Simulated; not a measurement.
Runs of the program on PdRh. Symmetry: R-3m, No. 166, trigonal system. The conventional cell has a = 2.758 Å, b = 2.758 Å, c = 13.486 Å, α = 90.00°, β = 90.00°, γ = 120.00°. Pd (site symmetry -3m) has 6 Rh at 2.75 Å and 6 Pd at 2.76 Å as nearest neighbours. Rh (site symmetry -3m) has 6 Pd at 2.75 Å and 6 Rh at 2.76 Å as nearest neighbours. The cell comes from a database or a generator and needn't be the stable form of this composition.

```csv
task,level,cell,k mesh,cutoff (eV),points for each segment of the path,mesh quality,gap on the mesh (eV),pressure (GPa),V0 of scaled cells (Å³/atom),relaxed volume (Å³/atom),B0 (GPa)
relaxation of cell and atoms,PBEsol+D3(BJ)+ATM,relaxed,11 × 11 × 11,420,-,not flagged,none,0.0,-,(c),-
band structure,r2SCAN,as given,6 × 6 × 6,500,14,coarse,none,-7.3,-,-,-
equation of state,PBE0,as given,6 × 6 × 6,420,-,coarse,-,-,14.18,-,(a)
equation of state,r2SCAN,as given,11 × 11 × 11,500,-,not flagged,-,-,14.30,-,231
equation of state,HSE06,as given,6 × 6 × 6,420,-,coarse,-,-,14.17,-,231
relaxation of cell and atoms,PBEsol+D3(BJ),relaxed,11 × 11 × 11,420,-,not flagged,none,0.0,-,13.62,-
equation of state,PBEsol,as given,11 × 11 × 11,420,-,not flagged,-,-,14.02,-,(b)
band structure,LDA,as given,6 × 6 × 6,420,14,coarse,none,-17.4,-,-,-
```

Alike in all rows: potentials or basis built-in PAW; no spin polarisation; smearing fermi-dirac 0.05 eV.

Question: Estimate the missing entries.

Answer: (a) 228; (b) 247; (c) 13.73.

Caveats: some runs use coarse meshes; the PAW data sets come from PBE, with cores solved anew for the run's functional, which leaves a small shift of forces and pressure; the cell was scaled at fixed shape and fractional positions, which overstates the stiffness of a crystal with free parameters, most of all of layers and chains (some runs); the plane-wave basis is chosen anew once the cell has moved, so the energies of steps on either side of that aren't comparable (some runs); pairwise dispersion overbinds metals, which lowers pressure and volume (some runs).

A k mesh can miss the band edges, and the runs leave out spin-orbit coupling on Pd, Rh.

A gap of «none» marks a metal or a gap under the smearing width.

Not every run made on this cell is shown here.

Time and hardware: 8 timed runs behind this (inputs of 2 atoms) needed 5 s to 19 min of wall time each (median 33 s), on 1 to 2 threads of various AMD EPYC and Intel Xeon processors. Among them: LDA band structure, 5 s on 2 threads; r2SCAN band structure, 7.9 s on 2 threads; PBEsol+D3(BJ) cell relaxation, 26 s on 2 threads; r2SCAN equation of state, 77 s on 2 threads; HSE06 equation of state, 2.1 min on 2 threads; PBE0 equation of state, 19 min on 2 threads. Each time covers all that its run computed. The hosts were shared, so the times are rough. The program was a development build.
